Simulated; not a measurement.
A run of the program is set up as follows.

input.yaml

```yaml
crystal:
  lattice:
    - [3.798949, 0.0, 0.0]
    - [0.0, 1.806697, 2.139481]
    - [0.0, -1.806697, 2.139481]
  atoms:
    - { symbol: Ti, position: [0.0, 0.044836, 0.044836] }
    - { symbol: Si, position: [0.5, 0.556664, 0.556664] }
kpoints:
  mp_grid: { grid: [7, 10, 10] }
scf:
  occupations: { method: fermi_dirac, width: 0.05 }
hamiltonian:
  xc: pbe
  pseudopotentials: { kind: all_electron, lapw: { basis_error: 0.001 } }
output:
  forces: true
  stress: true
  eigenvalues: true
  populations: true
```

Potentials or basis: all-electron LAPW, scalar-relativistic.

Run with:

```sh
$ dft run input.yaml --threads 1 --pin off --max-ram 3072MiB --backend cpu --events-out ev --progress --plain --runs-dir out
```

(1) Estimate the Loewdin charges.

(2) What does it give for the largest force?

(3) Predict the band gap on the k mesh.

(4) Estimate the pressure.

## Answers

(1) Ti +0.41; Si -0.29 e.

(2) 0.045 eV/Å.

(3) none (metal or under the smearing width).

(4) -0.1 GPa.

The PBE single point behind this (2 atoms in its input) took 38 s of wall time on one thread of Intel Xeon at 2.5 GHz (Skylake/Cascade Lake), with a peak memory of 0.37 GiB. The host was shared with other jobs. The program was a development build.
